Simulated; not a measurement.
# Relaxing Ca₅Sn₃

Computed with DFT PBE, scalar-relativistic, plane waves, PAW. Cutoff 420 eV, Γ-centred k mesh, Gaussian smearing, no spin polarisation in the final step.

This is the end of a relaxation of cell and atoms.

```yaml
crystal:
  lattice:
    - [-4.08005, 4.08005, 7.74216]
    - [4.08005, -4.08005, 7.74216]
    - [4.08005, 4.08005, -7.74216]
  atoms:
    - { symbol: Ca, position: [0.81792, 0.31792, 0.85040] }
    - { symbol: Ca, position: [0.18208, 0.68208, 0.14960] }
    - { symbol: Ca, position: [0.46752, 0.96752, 0.14960] }
    - { symbol: Ca, position: [0.31792, 0.46752, 0.50000] }
    - { symbol: Ca, position: [0.03248, 0.18208, 0.50000] }
    - { symbol: Ca, position: [0.53248, 0.03248, 0.85040] }
    - { symbol: Ca, position: [0.68208, 0.53248, 0.50000] }
    - { symbol: Ca, position: [0.96752, 0.81792, 0.50000] }
    - { symbol: Ca, position: [0.00000, 0.00000, 0.00000] }
    - { symbol: Ca, position: [0.50000, 0.50000, 0.00000] }
    - { symbol: Sn, position: [0.12552, 0.62552, 0.75103] }
    - { symbol: Sn, position: [0.87448, 0.37448, 0.24897] }
    - { symbol: Sn, position: [0.62552, 0.87448, 0.50000] }
    - { symbol: Sn, position: [0.37448, 0.12552, 0.50000] }
    - { symbol: Sn, position: [0.25000, 0.25000, 0.00000] }
    - { symbol: Sn, position: [0.75000, 0.75000, 0.00000] }
```

Energies over the elements count from the elements' standard structures at the same level, with no empirical corrections.

(1) What space group does it have?

(2) What is its formation energy per atom?

(3) Is it a metal?

Results:

(1) I4/mcm (No. 140). Conventional cell: a = 8.160 Å, c = 15.484 Å. Ca on Wyckoff site l (8 atoms of the primitive cell) has 5 Sn at 3.19–3.44 Å (next Ca at 3.74 Å); Ca on Wyckoff site c (2 atoms of the primitive cell) has 4 Sn at 3.22 Å, 8 Ca at 3.74 Å and 2 Sn at 3.87 Å; Sn on Wyckoff site h (4 atoms of the primitive cell) has 1 Sn at 2.90 Å and 8 Ca at 3.19–3.33 Å; Sn on Wyckoff site a (2 atoms of the primitive cell) has 8 Ca at 3.44 Å and 2 Ca at 3.87 Å.

(2) -0.65 eV/atom.

(3) Yes, bands cross the Fermi level on the 8×8×8 mesh.

The final run used a 8×8×8 mesh on its 16-atom cell and 0.10 eV smearing. For metals, differences of a few meV/atom aren't resolved.

Cost: 2 runs of about 41 core-minutes in all, on Arm Neoverse N1 (shared hosts).